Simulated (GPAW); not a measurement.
Crystal: GaN.

```
Ga N
1.0
     3.18000    0.00000    0.00000
    -1.59000    2.75396    0.00000
     0.00000    0.00000    5.16600
Ga N
2 2
Direct
  0.66667 0.33333 0.50000
  0.33333 0.66667 0.00000
  0.66667 0.33333 0.87500
  0.33333 0.66667 0.37500
```

| Property | Result |
| --- | --- |
| Program | GPAW 26.7.0 |
| Task | relaxation of cell and atoms |
| Functional | BLYP |
| Dispersion | D4 |
| Potentials or basis | PAW data sets generated in the run's folder for this functional |
| Cutoff | 800 eV |
| Basis | pw |
| k mesh | 7 × 7 × 4 |
| Occupations | fermi-dirac, width 0.05 eV |
| Spin | no spin polarisation |

At the start: pressure 8.1 GPa; volume 11.31 Å³/atom.

Question: Where does the relaxation end?

Answer: Over 6 steps the energy falls by 12.8 meV/atom and the volume is 11.75 Å³/atom (+3.9 %); space group P6_3mc (No. 186, to 0.05 Å).

The path:
```csv
step,energy change (eV),largest force (eV/Å),pressure (GPa),volume (Å³)
1,0.0000,0.1669,8.10,45.24
2,-0.0155,0.0760,6.69,45.52
3,-0.0480,0.1221,1.19,46.71
4,-0.0500,0.0900,0.34,46.91
5,-0.0510,0.0280,-0.09,47.01
6,-0.0510,0.0051,-0.05,47.00
```

Final structure:
```
Ga N
1.0
     3.21804    0.00000    0.00000
    -1.60902    2.78690    0.00000
     0.00000    0.00000    5.24055
Ga N
2 2
Direct
  0.66667 0.33333 0.49920
  0.33333 0.66667 0.99920
  0.66667 0.33333 0.87582
  0.33333 0.66667 0.37581
```

Caveat: the data sets keep Ga 3d, Li 1s and Be 1s frozen, and some such compounds lay over 1.5 % in volume off other programs; the real-space grid changes only in steps as the cell moves.

The BLYP+D4 cell relaxation behind this (4 atoms in its input) took 5.3 min of wall time on one thread of Intel Xeon Platinum 8175M (Skylake/Cascade Lake). The host was shared with other jobs.
